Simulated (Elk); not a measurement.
Crystal: CaO.

```xyz
2
Lattice="0.0000 2.4036 2.4036 2.4036 0.0000 2.4036 2.4036 2.4036 0.0000" Properties=species:S:1:pos:R:3 pbc="T T T"
Ca    0.0000    0.0000    0.0000
O     2.4036    2.4036    2.4036
```

The cell is a database's computed one.

Base run:

* Program: Elk 11.2.3 (patched build)
* Functional: LDA
* Potentials or basis: APW+lo
* rgkmax: 8
* k mesh: 10 × 10 × 10
* Occupations: fermi-dirac, width 0.05 eV
* Spin: no spin polarisation

Its results: band gap on the k mesh 3.48 eV, indirect (least direct gap 3.86 eV).

Task: The run is repeated on the same cell with these changes: functional from LDA to TB-mBJ. What comes out?

Result: Band gap on the k mesh 5.21 eV, indirect (least direct gap 5.53 eV).

Caveats: this is a model potential without an energy functional, so only levels have meaning (some runs).

Wall-clock times with 2 atoms in the input: LDA band structure, 14 s; TB-mBJ band structure, 67 s. They ran on 2 threads of Intel Xeon Platinum 8259CL (Skylake/Cascade Lake). Each time covers all that its run computed. The hosts were shared, so the times are rough.
